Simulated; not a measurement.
Runs of the program on Ga. The structure is monoclinic, space group C2/c (No. 15). The conventional cell has a = 2.766 Å, b = 8.053 Å, c = 3.332 Å, α = 90.00°, β = 92.02°, γ = 90.00°. Around Ga (site symmetry 2) lie 8 Ga at 2.69 to 2.92 Å. This isn't the form of Ga at room conditions, which is orthorhombic.

| task | level | potentials or basis | spin | cell | k mesh | cutoff (eV) | pressure (GPa) | relaxed volume (Å³/atom) | largest force (eV/Å) |
| --- | --- | --- | --- | --- | --- | --- | --- | --- | --- |
| band structure | LDA | all-electron LAPW, scalar-relativistic | off | as given | 10 × 10 × 8 | 256 | (a) | - | 0.18 |
| band structure | PBEsol | all-electron LAPW, scalar-relativistic | off | as given | 8 × 8 × 6 | 256 | -1.7 | - | 0.21 |
| band structure | PBEsol | all-electron LAPW, relativistic spinors | SOC, no magnetisation | as given | 8 × 8 × 6 | 256 | -1.7 | - | 0.21 |
| band structure | PBEsol | all-electron LAPW, inner shells corrected to Dirac's equation | off | as given | 10 × 10 × 8 | 256 | -1.9 | - | 0.20 |
| band structure | PBEsol | all-electron LAPW, scalar-relativistic | off | as given | 10 × 10 × 8 | 256 | -1.9 | - | 0.20 |
| band structure | PBEsol | all-electron LAPW, relativistic spinors | SOC, no magnetisation | as given | 7 × 7 × 6 | 256 | -1.5 | - | 0.14 |
| relaxation of cell and atoms | BLYP+D3(BJ) | all-electron LAPW, scalar-relativistic | off | relaxed | 10 × 10 × 8 | - | 0.0 | (b) | - |
| relaxation of cell and atoms | BLYP | all-electron LAPW, scalar-relativistic | off | relaxed | 10 × 10 × 8 | - | 0.0 | 21.80 | - |

Alike in all rows: smearing fermi-dirac 0.05 eV; basis error allowed 0.001 eV/atom.

Task: Fill in the values left out.

Result: (a) -3.9; (b) 18.84.

Caveats: the k mesh is thin for a metal, which can move the energy by tens of meV per atom (some runs); the volume moved by over 15 % (some runs).

Not every run made on this cell is shown here.

Wall-clock times with 2 atoms in the input: LDA band structure, 47 s; PBEsol band structure (3 runs), 48 s to 1.7 min each; PBEsol band structure with spin-orbit coupling (2 runs), 2.8 to 7.2 min each; BLYP cell relaxation, 6.7 min; BLYP+D3(BJ) cell relaxation, 7 min. They ran on one thread of Arm Neoverse V2 or Intel Xeon at 2.5 GHz (Skylake/Cascade Lake). The times give a sense of scale, and aren't a controlled comparison. The hosts were shared with other jobs. The program was a development build.
